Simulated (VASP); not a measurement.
# CdI2 (P-3m1) in VASP: settings compared, part 2 of 2

VASP 6.6.1.

**8. Equation of state, PBE**

Potentials or basis: VASP PAW PBE potentials, release 64 (I, Cd).

No new run: the results of the series are fitted here.

Results:

```
Equilibrium volume                        : 37.85 Å³/atom (rough: see the caveat)
Bulk modulus at fixed shape and positions : 29 GPa (rough)
```

Energy against volume, from the lowest point:
```csv
volume (Å³/atom),energy (meV/atom)
33.523,56.44
34.237,37.75
34.950,23.33
35.663,12.73
36.377,5.55
37.090,1.41
37.803,0.00
```

Caveat: the minimum lies near or beyond the end of the volumes run; the cell was scaled at fixed shape and fractional positions, which overstates the stiffness of a crystal with free parameters, most of all of layers and chains; this functional lacks dispersion, which binds the layers, so the pressure and a relaxed spacing across them are unreliable. The run has no spin-orbit coupling, so splittings on I are missing.

**9. Equation of state, PBEsol, 33.52 Å³/atom (volume scaled by 0.94)**

INCAR reads:

```
ALGO     = Normal         # electronic algorithm
EDIFF    = 1E-7           # SCF threshold, eV
ENCUT    = 520            # plane-wave cutoff, eV
GGA      = PS             # functional
ISIF     = 2              # what is computed and relaxed
ISMEAR   = -1             # smearing method
LASPH    = True           # aspherical terms in the spheres
LCHARG   = False          # write CHGCAR
LREAL    = False          # projectors in reciprocal space
LWAVE    = False          # write WAVECAR
NBANDS   = 20             # bands
NELM     = 100            # most SCF steps
PREC     = Accurate       # precision mode
SIGMA    = 0.05           # smearing width, eV
```

KPOINTS reads:

```
k-points
0
Gamma
  7 7 4
```

POSCAR reads:

```
CdI2
1.0
    4.1573634454      0.0000000000      0.0000000000
   -2.0786817227      3.6003823565      0.0000000000
    0.0000000000      0.0000000000      6.7189811197
I Cd
2 1
Direct
    0.6666666667      0.3333333333      0.7508000000
    0.3333333333      0.6666666667      0.2492000000
    0.0000000000      0.0000000000      0.0000000000
```

Potentials or basis: VASP PAW PBE potentials, release 64 (I, Cd).

Launch:

```console
> cat potpaw_PBE.64/I/POTCAR potpaw_PBE.64/Cd/POTCAR > POTCAR
> mpirun -np 1 vasp_std > vasp.out
```

Wall time 32 s (1 thread of Intel Xeon Platinum 8559C (Emerald Rapids), shared host); peak memory 0.23 GiB.

Results (log left out):

```
Free energy            : -6.3390 eV
Pressure               : 2.2 GPa
Largest force          : 0.308 eV/Å
Band gap on the k mesh : 2.37 eV, indirect (least direct gap 2.70 eV)
```

Caveat: the PAW data sets were made with another functional, which shifts forces and pressure a little; spin-orbit coupling is left out, which moves the levels of the heavy elements; an odd mesh through Γ misses points on the zone boundary, where band edges often lie; this functional lacks dispersion, which binds the layers, so the pressure and a relaxed spacing across them are unreliable.

**10. Equation of state, PBEsol, 34.24 Å³/atom (volume scaled by 0.96)**

INCAR is that of step 9.

KPOINTS is that of step 9.

POSCAR reads:

```
CdI2
1.0
    4.1866416174      0.0000000000      0.0000000000
   -2.0933208087      3.6257379972      0.0000000000
    0.0000000000      0.0000000000      6.7662994471
I Cd
2 1
Direct
    0.6666666667      0.3333333333      0.7508000000
    0.3333333333      0.6666666667      0.2492000000
    0.0000000000      0.0000000000      0.0000000000
```

Launch:

```console
> cat potpaw_PBE.64/I/POTCAR potpaw_PBE.64/Cd/POTCAR > POTCAR
> mpirun -np 1 vasp_std > vasp.out
```

Run time: 32 s. Hardware: 1 thread of Intel Xeon Platinum 8559C (Emerald Rapids), shared host; peak memory 0.24 GiB.

Results (log left out):

```yaml
Free_energy: -6.3619 eV
Pressure: 1.3 GPa
Largest_force: 0.170 eV/Å
Band_gap_on_the_k_mesh: 2.36 eV, indirect (least direct gap 2.65 eV)
```

Caveat: the PAW data sets were made with another functional, which shifts forces and pressure a little; spin-orbit coupling is left out, which moves the levels of the heavy elements; an odd mesh through Γ misses points on the zone boundary, where band edges often lie; this functional lacks dispersion, which binds the layers, so the pressure and a relaxed spacing across them are unreliable.

**11. Equation of state, PBEsol, 34.95 Å³/atom (volume scaled by 0.98)**

INCAR is that of step 10.

KPOINTS is that of step 10.

POSCAR reads:

```
CdI2
1.0
    4.2155159203      0.0000000000      0.0000000000
   -2.1077579601      3.6507438771      0.0000000000
    0.0000000000      0.0000000000      6.8129650559
I Cd
2 1
Direct
    0.6666666667      0.3333333333      0.7508000000
    0.3333333333      0.6666666667      0.2492000000
    0.0000000000      0.0000000000      0.0000000000
```

Launch:

```console
> cat potpaw_PBE.64/I/POTCAR potpaw_PBE.64/Cd/POTCAR > POTCAR
> mpirun -np 1 vasp_std > vasp.out
```

Wall time 35 s (1 thread of Intel Xeon Platinum 8559C (Emerald Rapids), shared host); peak memory 0.25 GiB.

Results (log left out):

```yaml
Free_energy: -6.3733 eV
Pressure: 0.5 GPa
Largest_force: 0.045 eV/Å
Band_gap_on_the_k_mesh: 2.35 eV, indirect (least direct gap 2.57 eV)
```

Caveat: the PAW data sets were made with another functional, which shifts forces and pressure a little; spin-orbit coupling is left out, which moves the levels of the heavy elements; an odd mesh through Γ misses points on the zone boundary, where band edges often lie; this functional lacks dispersion, which binds the layers, so the pressure and a relaxed spacing across them are unreliable.

**12. Equation of state, PBEsol, 36.38 Å³/atom (volume scaled by 1.02)**

INCAR is that of step 11.

KPOINTS is that of step 11.

POSCAR reads:

```
CdI2
1.0
    4.2721067794      0.0000000000      0.0000000000
   -2.1360533897      3.6997529987      0.0000000000
    0.0000000000      0.0000000000      6.9044251649
I Cd
2 1
Direct
    0.6666666667      0.3333333333      0.7508000000
    0.3333333333      0.6666666667      0.2492000000
    0.0000000000      0.0000000000      0.0000000000
```

Potentials or basis: VASP PAW PBE potentials, release 64 (I, Cd).

Launch:

```console
> cat potpaw_PBE.64/I/POTCAR potpaw_PBE.64/Cd/POTCAR > POTCAR
> mpirun -np 1 vasp_std > vasp.out
```

It took 36 s on 1 thread of Intel Xeon Platinum 8559C (Emerald Rapids), shared host; peak memory 0.25 GiB.

It converged, with:

```yaml
Free_energy: -6.3669 eV
Pressure: -0.9 GPa
Largest_force: 0.176 eV/Å
Band_gap_on_the_k_mesh: 2.30 eV, indirect (least direct gap 2.42 eV)
```

Caveat: the PAW data sets were made with another functional, which shifts forces and pressure a little; spin-orbit coupling is left out, which moves the levels of the heavy elements; an odd mesh through Γ misses points on the zone boundary, where band edges often lie; this functional lacks dispersion, which binds the layers, so the pressure and a relaxed spacing across them are unreliable.

**13. Equation of state, PBEsol, 37.09 Å³/atom (volume scaled by 1.04)**

INCAR is that of step 12.

KPOINTS is that of step 12.

POSCAR reads:

```
CdI2
1.0
    4.2998485098      0.0000000000      0.0000000000
   -2.1499242549      3.7237780420      0.0000000000
    0.0000000000      0.0000000000      6.9492603508
I Cd
2 1
Direct
    0.6666666667      0.3333333333      0.7508000000
    0.3333333333      0.6666666667      0.2492000000
    0.0000000000      0.0000000000      0.0000000000
```

Launch:

```console
> cat potpaw_PBE.64/I/POTCAR potpaw_PBE.64/Cd/POTCAR > POTCAR
> mpirun -np 1 vasp_std > vasp.out
```

Wall time 34 s (1 thread of Intel Xeon Platinum 8559C (Emerald Rapids), shared host); peak memory 0.25 GiB.

It converged, with:

- Free energy: -6.3512 eV
- Pressure: -1.5 GPa
- Largest force: 0.272 eV/Å
- Band gap on the k mesh: 2.24 eV, indirect (least direct gap 2.36 eV)

Caveat: the PAW data sets were made with another functional, which shifts forces and pressure a little; spin-orbit coupling is left out, which moves the levels of the heavy elements; an odd mesh through Γ misses points on the zone boundary, where band edges often lie; this functional lacks dispersion, which binds the layers, so the pressure and a relaxed spacing across them are unreliable.

**14. Equation of state, PBEsol, 37.80 Å³/atom (volume scaled by 1.06)**

INCAR is that of step 13.

KPOINTS is that of step 13.

POSCAR reads:

```
CdI2
1.0
    4.3272368184      0.0000000000      0.0000000000
   -2.1636184092      3.7474970129      0.0000000000
    0.0000000000      0.0000000000      6.9935243490
I Cd
2 1
Direct
    0.6666666667      0.3333333333      0.7508000000
    0.3333333333      0.6666666667      0.2492000000
    0.0000000000      0.0000000000      0.0000000000
```

Launch:

```console
> cat potpaw_PBE.64/I/POTCAR potpaw_PBE.64/Cd/POTCAR > POTCAR
> mpirun -np 1 vasp_std > vasp.out
```

Wall time 34 s (1 thread of Intel Xeon Platinum 8559C (Emerald Rapids), shared host); peak memory 0.25 GiB.

Results (log left out):

* Free energy: -6.3285 eV
* Pressure: -1.9 GPa
* Largest force: 0.361 eV/Å
* Band gap on the k mesh: 2.18 eV, indirect (least direct gap 2.29 eV)

Caveat: the PAW data sets were made with another functional, which shifts forces and pressure a little; spin-orbit coupling is left out, which moves the levels of the heavy elements; an odd mesh through Γ misses points on the zone boundary, where band edges often lie; this functional lacks dispersion, which binds the layers, so the pressure and a relaxed spacing across them are unreliable.

**15. Equation of state, PBEsol**

Potentials or basis: VASP PAW PBE potentials, release 64 (I, Cd).

This step only gathers the single runs of the series.

What came out:

| Quantity | Value |
| --- | --- |
| Equilibrium volume | 35.40 Å³/atom |
| Bulk modulus at fixed shape and positions | 35 GPa |
| Pressure derivative of the bulk modulus | 5.0 |

Energy against volume, from the lowest point:
```
volume (Å³/atom)  energy (meV/atom)
          33.523              11.87
          34.237               4.25
          34.950               0.43
          35.663               0.00
          36.377               2.57
          37.090               7.78
          37.803              15.35
```

Caveat: the cell was scaled at fixed shape and fractional positions, which overstates the stiffness of a crystal with free parameters, most of all of layers and chains; the PAW data sets were made with another functional, which shifts forces and pressure a little; this functional lacks dispersion, which binds the layers, so the pressure and a relaxed spacing across them are unreliable.
